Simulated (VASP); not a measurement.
**NbRu3 under changes of volume**

One of the cells (14.954 Å³/atom); the others are scaled copies at fixed shape and fractional positions:

```
Ru Nb
1.0
     3.91084    0.00000    0.00000
     0.00000    3.91084    0.00000
     0.00000    0.00000    3.91084
Ru Nb
3 1
Direct
  0.50000 0.00000 0.50000
  0.50000 0.50000 0.00000
  0.00000 0.50000 0.50000
  0.00000 0.00000 0.00000
```

The cell comes from a database or a generator and needn't be the stable form of this composition.

| Property | Result |
| --- | --- |
| Program | VASP 6.6.1 |
| Functional | PBE |
| Potentials or basis | VASP PAW PBE potentials, release 64 (Ru_pv, Nb_sv) |
| Cutoff | 520 eV |
| k mesh | 7 × 7 × 7 |
| Occupations | fermi-dirac, width 0.05 eV |
| Spin | no spin polarisation |

```tsv
volume (Å³/atom)	energy over the lowest point (meV/atom)	pressure (GPa)
13.781	58.97	21.3
14.074	26.54	14.0
14.367	?	?
14.954	0.00	-3.6
15.247	10.78	-8.3
15.540	29.69	-12.5
```

What does the run at 14.367 Å³/atom give?

Energy over the lowest point 6.76 meV/atom; pressure 7.5 GPa.

Worked out: A Birch-Murnaghan fit of order 3 (a polynomial in V^(-2/3)) to the other rows has its minimum at 14.75 Å³/atom with B0 = V·E''(V) = 269 GPa and B' = 4.6. It gives 6.76 meV/atom at 14.367 Å³/atom, against the run's 6.76, and -dE/dV = 7.6 GPa, against 7.5.

Energies are extrapolated to zero smearing.

Time and hardware: 6 timed runs behind this (PBE equation of state; inputs of 4 atoms) took 24 to 27 s of wall time each (median 26 s), on one MPI rank of Intel Xeon 6975P-C (Granite Rapids). Launch command: `mpirun -np 1 vasp_std > vasp.out`. The hosts were shared with other jobs.
